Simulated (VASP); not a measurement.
# CeH2 (Fm-3m) in VASP: a series of runs

One crystal, CeH2, is run at these levels: PBE; tasks: single point.

Everything below comes from runs of VASP 6.6.1. Logs are shortened: lines on timing, memory, paths and dates and some standing lists are left out, and cuts for length are marked.

## 1. Starting point

It takes space group Fm-3m (No. 225, cubic). Conventional cell: a = 5.590 Å, b = 5.590 Å, c = 5.590 Å, α = 90.00°, β = 90.00°, γ = 90.00°. Ce (site symmetry m-3m) is surrounded by 8 H at 2.42 Å. H (site symmetry -43m) has 4 Ce at 2.42 Å as nearest neighbours.

## 2. Single point, PBE, collinear spin, ferromagnetic start

INCAR

```
ADDGRID = False
ALGO = Normal
EDIFF = 1E-6
ENCUT = 550
GGA = PE
ISIF = 2
ISMEAR = 1
ISPIN = 2
LASPH = True
LCHARG = False
LMAXMIX = 6
LORBIT = 11
LREAL = False
LWAVE = False
MAGMOM = 1 0 0
NBANDS = 18
NELM = 100
PREC = Accurate
SIGMA = 0.1
```

KPOINTS

```
k-points
0
Gamma
  4 4 4
```

POSCAR

```
CeH2
1.0
    0.0000000000      2.7950000000      2.7950000000
    2.7950000000      0.0000000000      2.7950000000
    2.7950000000      2.7950000000      0.0000000000
Ce H
1 2
Direct
    0.0249930000     -0.0000330000     -0.0200730000
    0.7716790000      0.7272930000      0.7488480000
    0.2701140000      0.2698760000      0.2277270000
```

Potentials or basis: VASP PAW PBE potentials, release 64 (Ce, H).

Command:

```sh
$ cat potpaw_PBE.64/Ce/POTCAR potpaw_PBE.64/H/POTCAR > POTCAR
$ mpirun -np 1 vasp_std > vasp.out
```

OUTCAR:

```text
EDIFF = 1E-6
   ENCUT = 550
   GGA = PE
   ISIF = 2
   ISMEAR = 1
   ISPIN = 2
   LASPH = True
   LORBIT = 11
   LREAL = False
   NELM = 100
   PREC = Accurate

 Found     36 irreducible k-points:

 Following reciprocal coordinates:
            Coordinates               Weight
  0.000000  0.000000  0.000000      1.000000
  0.250000  0.000000  0.000000      2.000000
  0.000000  0.250000  0.000000      2.000000
  0.000000  0.000000  0.250000      2.000000
  0.250000  0.250000  0.250000      2.000000
  0.500000  0.000000  0.000000      1.000000
   k-points           NKPTS =     36   k-points in BZ     NKDIM =     36   number of bands    NBANDS=     18
   number of dos      NEDOS =    301   number of ions     NIONS =      3
   total plane-waves  NPLWV =  27000
   dimension x,y,z NGX =    30 NGY =   30 NGZ =   30
   dimension x,y,z NGXF=    60 NGYF=   60 NGZF=   60
   ions per type =               1   2
   NGX,Y,Z   is equivalent  to a cutoff of  12.62, 12.62, 12.62 a.u.
   NGXF,Y,Z  is equivalent  to a cutoff of  25.24, 25.24, 25.24 a.u.
 SYSTEM =  unknown system
   PREC   = accura    normal or accurate (medium, high low for compatibility)
   ISTART =      0    job   : 0-new  1-cont  2-samecut
   ICHARG =      2    charge: 1-file 2-atom 10-const
   ISPIN  =      2    spin polarized calculation?
   LNONCOLLINEAR =      F non collinear calculations
   LSORBIT =      F    spin-orbit coupling
   LASPH  =      T    aspherical Exc in radial PAW
   ENCUT  =  550.0 eV  40.42 Ry    6.36 a.u.   7.56  7.56  7.56*2*pi/ulx,y,z
   NELM   =    100;   NELMIN=  2; NELMDL= -5     # of ELM steps
   EDIFF  = 0.1E-05   stopping-criterion for ELM
[... 12 lines left out ...]
   EMIN   =  10.00;   EMAX   =-10.00  energy-range for DOS
   EFERMI =   0.00;   METHOD = LEGACY
   ISMEAR =     1;   SIGMA  =   0.10  broadening in eV -4-tet -1-fermi 0-gaus
   EFERMI_NEDOS =   21; number of points for ismear=-14 and -15
   IALGO  =     38    algorithm
   IMIX   =      4    mixing-type and parameters
     AMIX     =   0.40;   BMIX     =  1.00
     AMIX_MAG =   1.60;   BMIX_MAG =  1.00
  volume/ion in A,a.u.               =      14.56        98.23
  Fermi-wavevector in a.u.,A,eV,Ry     =   1.120450  2.117343 17.080856  1.255408
  Thomas-Fermi vector in A             =   2.257096
   LORBIT       =     11    0 simple, 1 ext, 2 COOP (PROOUT), +10 PAW based schemes
   GGA     = PE    functional components
   LHFCALC =     F    Hartree Fock is set to
   AEXX    =    0.0000 exact exchange contribution
   IVDW    =     0    specifies the selected vdW correction
   LEPSILON=     F    determine dielectric tensor
   LRPA    =     F    only Hartree local field effects (RPA)
 spin polarized calculation
 Methfessel and Paxton  Order N= 1 SIGMA  =   0.10
  energy-cutoff  :      550.00
  volume of cell :       43.67
 maximum number of plane-waves:      1299
   NGX = 15   NGY = 15   NGZ = 15

 number of electron      14.0000000 magnetization       0.9802001

 Free energy of the ion-electron system (eV)
  ---------------------------------------------------
  ext. energy  EPLUGINS =         0.00000000
  ---------------------------------------------------
  free energy    TOTEN  =       -14.18550784 eV

  energy without entropy =      -14.17440255  energy(sigma->0) =      -14.18180608

 E-fermi :   5.3578     XC(G=0):  -9.7143

 val. band max:        5.3548539899   @ k =   0.2500   0.5000   0.5000
 cond. band min:       5.3597822630   @ k =   0.0000   0.2500   0.5000
 fundamental gap:      0.0049282731
 Fermi energy:         5.3578249417

 spin component 1

 k-point     1 :       0.0000    0.0000    0.0000
  band No.  band energies     occupation
      1     -29.5616      1.00000
      2     -11.9306      1.00000
      3     -11.9251      1.00000
      4     -11.9131      1.00000
      5      -1.1583      1.00000
      6       2.9142      1.00000
[... 10 lines left out ...]
     17       8.6569      0.00000
     18       8.6818      0.00000

 k-point     2 :       0.2500    0.0000    0.0000
  band No.  band energies     occupation
      1     -29.5196      1.00000
      2     -12.3645      1.00000
      3     -11.9804      1.00000
      4     -11.9690      1.00000
      5      -0.1600      1.00000
      6       2.0318      1.00000
[... 10 lines left out ...]
     17       8.6902      0.00000
     18       9.8068      0.00000

 k-point     3 :       0.0000    0.2500    0.0000
  band No.  band energies     occupation
      1     -29.5190      1.00000
      2     -12.3790      1.00000
      3     -11.9811      1.00000
      4     -11.9674      1.00000
      5      -0.0479      1.00000
      6       1.9226      1.00000
[... 10 lines left out ...]
     17       8.6632      0.00000
     18      10.0704      0.00000

 k-point     4 :       0.0000    0.0000    0.2500
  band No.  band energies     occupation
      1     -29.5199      1.00000
      2     -12.3628      1.00000
      3     -11.9758      1.00000
      4     -11.9692      1.00000
      5      -0.2080      1.00000
      6       2.0782      1.00000
[... 10 lines left out ...]
     17       8.6834      0.00000
     18       9.6785      0.00000

 k-point     5 :       0.2500    0.2500    0.2500
  band No.  band energies     occupation
      1     -29.5199      1.00000
      2     -12.3634      1.00000
      3     -11.9758      1.00000
      4     -11.9690      1.00000
      5      -0.2049      1.00000
      6       2.0750      1.00000
[... 10 lines left out ...]
     17       8.6818      0.00000
     18       9.6907      0.00000

 k-point     6 :       0.5000    0.0000    0.0000
  band No.  band energies     occupation
      1     -29.4767      1.00000
      2     -12.7630      1.00000
      3     -12.0293      1.00000
      4     -12.0194      1.00000
      5       0.0928      1.00000
      6       2.6116      1.00000
[... 10 lines left out ...]
     17      10.0800      0.00000
     18      10.1532      0.00000

 [... further k-points ...]

 spin component 2

 k-point     1 :       0.0000    0.0000    0.0000
  band No.  band energies     occupation
      1     -29.1453      1.00000
      2     -11.5969      1.00000
      3     -11.5950      1.00000
      4     -11.5557      1.00000
      5      -1.0513      1.00000
      6       2.9641      1.00000
[... 10 lines left out ...]
     17       8.8721      0.00000
     18       8.9556      0.00000

 k-point     2 :       0.2500    0.0000    0.0000
  band No.  band energies     occupation
      1     -29.1018      1.00000
      2     -12.0366      1.00000
      3     -11.6481      1.00000
      4     -11.6242      1.00000
      5      -0.0620      1.00000
      6       2.0841      1.00000
[... 10 lines left out ...]
     17       8.9326      0.00000
     18       9.9931      0.00000

 k-point     3 :       0.0000    0.2500    0.0000
  band No.  band energies     occupation
      1     -29.1011      1.00000
      2     -12.0581      1.00000
      3     -11.6489      1.00000
      4     -11.6161      1.00000
      5       0.0543      1.00000
      6       1.9729      1.00000
[... 10 lines left out ...]
     17       8.9320      0.00000
     18      10.2442      0.00000

 k-point     4 :       0.0000    0.0000    0.2500
  band No.  band energies     occupation
      1     -29.1020      1.00000
      2     -12.0349      1.00000
      3     -11.6471      1.00000
      4     -11.6203      1.00000
      5      -0.1108      1.00000
      6       2.1323      1.00000
[... 10 lines left out ...]
     17       8.9728      0.00000
     18       9.8649      0.00000

 k-point     5 :       0.2500    0.2500    0.2500
  band No.  band energies     occupation
      1     -29.1020      1.00000
      2     -12.0361      1.00000
      3     -11.6472      1.00000
      4     -11.6194      1.00000
      5      -0.1077      1.00000
      6       2.1290      1.00000
[... 10 lines left out ...]
     17       8.9708      0.00000
     18       9.8768      0.00000

 k-point     6 :       0.5000    0.0000    0.0000
  band No.  band energies     occupation
      1     -29.0574      1.00000
      2     -12.4455      1.00000
      3     -11.6982      1.00000
      4     -11.6759      1.00000
      5       0.1558      1.00000
      6       2.6861      1.00000
[... 10 lines left out ...]
     17      10.2997      0.00000
     18      10.4279      0.00000

 [... further k-points ...]

------------------------ aborting loop because EDIFF is reached ----------------------------------------

  FORCE on cell =-STRESS in cart. coord.  units (eV):
  Direction    XX          YY          ZZ          XY          YZ          ZX
  --------------------------------------------------------------------------------------
  -------------------------------------------------------------------------------------
  Total       -0.9874441     -0.9881635     -0.9559052     -0.3010235     -0.1753641      0.1755695
  in kB      -36.2282778    -36.2546691    -35.0711467    -11.0442327     -6.4339236      6.4414592
  external PRESSURE =     -35.8513645 kB  Pullay stress =       0.0000000 kB

 VOLUME and BASIS-vectors are now :
 -----------------------------------------------------------------------------
  energy-cutoff  :      550.00
  volume of cell :       43.67
      direct lattice vectors                 reciprocal lattice vectors
     0.000000000  2.795000000  2.795000000    -0.178890877  0.178890877  0.178890877
     2.795000000  0.000000000  2.795000000     0.178890877 -0.178890877  0.178890877
     2.795000000  2.795000000  0.000000000     0.178890877  0.178890877 -0.178890877

 POSITION                                       TOTAL-FORCE (eV/Angst)
 -----------------------------------------------------------------------------------
      5.53380      2.80875      2.86476         0.073441      0.046217     -0.065424
      4.12581      4.24987      4.18963         0.073247     -0.134914      0.217365
      1.39080      1.39147      1.50927        -0.146687      0.088697     -0.151942
 -----------------------------------------------------------------------------------
    total drift:                                0.000000     -0.000018      0.000086

  FREE ENERGIE OF THE ION-ELECTRON SYSTEM (eV)
  ---------------------------------------------------
  free  energy   TOTEN  =       -14.1855078439 eV

  energy  without entropy=      -14.1744025456  energy(sigma->0) =      -14.18180608

 total charge

# of ion       s       p       d       f       tot
--------------------------------------------------
    1        2.040   5.728   0.718   1.040   9.526
    2        0.539   0.005   0.000   0.000   0.544
    3        0.539   0.005   0.000   0.000   0.544
--------------------------------------------------
tot          3.118   5.738   0.718   1.040  10.614

 magnetization (x)

# of ion       s       p       d       f       tot
--------------------------------------------------
    1       -0.001  -0.001   0.039   0.824   0.860
    2       -0.005   0.001   0.000   0.000  -0.005
    3       -0.005   0.001   0.000   0.000  -0.005
--------------------------------------------------
tot         -0.011  -0.000   0.039   0.824   0.851
```

It took 3.6 min on 1 thread of Intel Xeon Platinum 8259CL at 2.50GHz (Skylake/Cascade Lake), shared host; peak memory 0.23 GiB.

The run converged, but some of its settings lie outside the range that counts as converged, so its numbers aren't taken as properties of the crystal.

What came out:

```yaml
Free_energy: -14.1855 eV
Pressure: -3.6 GPa
Largest_force: 0.266 eV/Å
Band_gap_on_the_k_mesh: none (metal or under the smearing width)
Net_moment: 0.98 μB per cell
Site_moments: Ce +0.86; H -0.01 μB
Valence_electrons_inside_the_program's_atomic_spheres: Ce 9.53; H 0.54
```

Caveat: the k mesh is coarse (spacing up to 0.49 Å⁻¹), so the values aren't converged; the magnetic or orbital state may not be the lowest; spin-orbit coupling is left out, which moves the levels of the heavy elements; without U or exact exchange the f levels are misplaced, which can close gaps and shift moments and volumes.

## 3. Single point, PBE, collinear spin, ferromagnetic start

Edit INCAR of step 2 so:

```diff
@@ -3,3 +3,3 @@
 EDIFF = 1E-6
-ENCUT = 550
+ENCUT = 400
 GGA = PE
```

KPOINTS

```
k-points
0
Gamma
  5 5 5
```

POSCAR

```
CeH2
1.0
    0.0000000000      2.7950000000      2.7950000000
    2.7950000000      0.0000000000      2.7950000000
    2.7950000000      2.7950000000      0.0000000000
Ce H
1 2
Direct
    0.0000000000      0.0000000000      0.0000000000
    0.7500000000      0.7500000000      0.7500000000
    0.2500000000      0.2500000000      0.2500000000
```

Potentials or basis: VASP PAW PBE potentials, release 64 (Ce, H).

Command:

```sh
$ cat potpaw_PBE.64/Ce/POTCAR potpaw_PBE.64/H/POTCAR > POTCAR
$ mpirun -np 1 vasp_std > vasp.out
```

It took 31 s on 1 thread of Intel Xeon Platinum 8259CL at 2.50GHz (Skylake/Cascade Lake), shared host; peak memory 0.18 GiB.

The run converged, but some of its settings lie outside the range that counts as converged, so its numbers aren't taken as properties of the crystal.

Results:

| Item | Value |
| --- | --- |
| Free energy | -14.1793 eV |
| Pressure | -4.4 GPa |
| Band gap on the k mesh | none (metal or under the smearing width) |
| Net moment | 1.00 μB per cell |
| Site moments | Ce +0.84; H -0.01 μB |
| Valence electrons inside the program's atomic spheres | Ce 9.51; H 0.55 |

Caveat: the k mesh is coarse (spacing up to 0.39 Å⁻¹), so the values aren't converged; the magnetic or orbital state may not be the lowest; spin-orbit coupling is left out, which moves the levels of the heavy elements; without U or exact exchange the f levels are misplaced, which can close gaps and shift moments and volumes.

## 4. Single point, PBE, collinear spin, ferromagnetic start

INCAR is that of step 3.

KPOINTS is that of step 3.

POSCAR

```
CeH2
1.0
    0.0000000000      2.7950000000      2.7950000000
    2.7950000000      0.0000000000      2.7950000000
    2.7950000000      2.7950000000      0.0000000000
Ce H
1 2
Direct
    0.0249930000     -0.0000330000     -0.0200730000
    0.7716790000      0.7272930000      0.7488480000
    0.2701140000      0.2698760000      0.2277270000
```

Command:

```sh
$ cat potpaw_PBE.64/Ce/POTCAR potpaw_PBE.64/H/POTCAR > POTCAR
$ mpirun -np 1 vasp_std > vasp.out
```

Wall time 5.6 min (1 thread of Intel Xeon Platinum 8259CL at 2.50GHz (Skylake/Cascade Lake), shared host); peak memory 0.22 GiB.

These settings aren't checked as converged: the numbers below hold their error.

What came out:

```yaml
Free_energy: -14.1665 eV
Pressure: -4.0 GPa
Largest_force: 0.265 eV/Å
Band_gap_on_the_k_mesh: none (metal or under the smearing width)
Net_moment: 1.00 μB per cell
Site_moments: Ce +0.85; H -0.01 μB
Valence_electrons_inside_the_program's_atomic_spheres: Ce 9.52; H 0.55
```

Caveat: the k mesh is coarse (spacing up to 0.39 Å⁻¹), so the values aren't converged; the magnetic or orbital state may not be the lowest; spin-orbit coupling is left out, which moves the levels of the heavy elements; without U or exact exchange the f levels are misplaced, which can close gaps and shift moments and volumes.

## 5. The reference run

An earlier run on the cell as given: functional PBE; potentials or basis VASP PAW PBE potentials, release 64 (Ce, H); cutoff 520 eV; k mesh 8 × 8 × 8; occupations fermi-dirac, width 0.05 eV; collinear spin, ferromagnetic start; starting moments [1.0, 0.0, 0.0] μB.

- Pressure: -3.6 GPa
- Band gap on the k mesh: none (metal or under the smearing width)
- Net moment: 0.97 μB per cell
- Site moments: Ce +0.85; H -0.01 μB
- Valence electrons inside the program's atomic spheres: Ce 9.53; H 0.54
